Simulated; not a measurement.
CdAg: pressure against volume scale

Periodic Kohn-Sham DFT of a crystal at fixed atoms, scaled to volume_scale times the given cell; pressure positive in compression, energy less spherical unpolarised free atoms, largest_vzz the field gradient of largest size among the nuclei. The results are calculated, by an electronic-structure code.

The cell before it is scaled or strained (space group Pm-3m, No. 221):
```
CELL_PARAMETERS angstrom
3.33000 0.00000 0.00000
0.00000 3.33000 0.00000
0.00000 0.00000 3.33000
ATOMIC_POSITIONS crystal
Cd 0.50000 0.50000 0.50000
Ag 0.00000 0.00000 0.00000
```

Settings of every row: method frozen-core PAW; functional PBE; relativity scalar; k mesh 10x10x10; filling fermi-dirac; smearing width 0.03 eV; wave cutoff 420 eV; paw set soft_2.

Atom start moment: 0 on all atoms.

```csv
row,volume scale,V (Å³/atom),pressure (GPa)
1,0.9405,17.364,11.412
2,0.97,17.909,7.53
3,1,18.463,?
4,1.03,19.017,1.55
5,1.06,19.571,-0.679
```

Question: what pressure should row 3 give?

Worked fit of pressure. Take u = (V_r/V)^(2/3) − 1 with V_r = 18.463 Å³ an atom, which is twice the finite (Eulerian) strain; such expansions in the strain, on which the Birch-Murnaghan equation of state is built, carry the rest volume and the bulk modulus. The shown rows have u = 0.04176, 0.02052, -0.01952, -0.03811. Least squares give pressure = 4.254 + 149.335 × u + 525.89 × u² GPa; a straight line predicts inner rows, each left out in turn, worse (root mean square 0.48 against 0.026 GPa). The rows lie off it by 0.005, -0.010, 0.011, -0.006 (root mean square 0.0084 GPa). The pressure vanishes at u = -0.0321, or V = 19.39 Å³ an atom, and there the bulk modulus at fixed shape and fractions is B = −V dP/dV = (2/3)(1 + u) dP/du = 74.6 GPa. The withheld row has u = 0, so the fit gives 4.254 + 149.335 × (0) + 525.89 × (0)² = 4.254 GPa.

The calculation gave 4.257 GPa. The fit lies 0.003 GPa (0.025 % of the column's range) below it; its largest miss of a shown row is 0.011 GPa.

Timing: 5 timed runs behind this (inputs of 2 atoms) took 4.8 to 17 s of wall time each (median 4.8 s), on one thread (processor not recorded). The program was a development build.
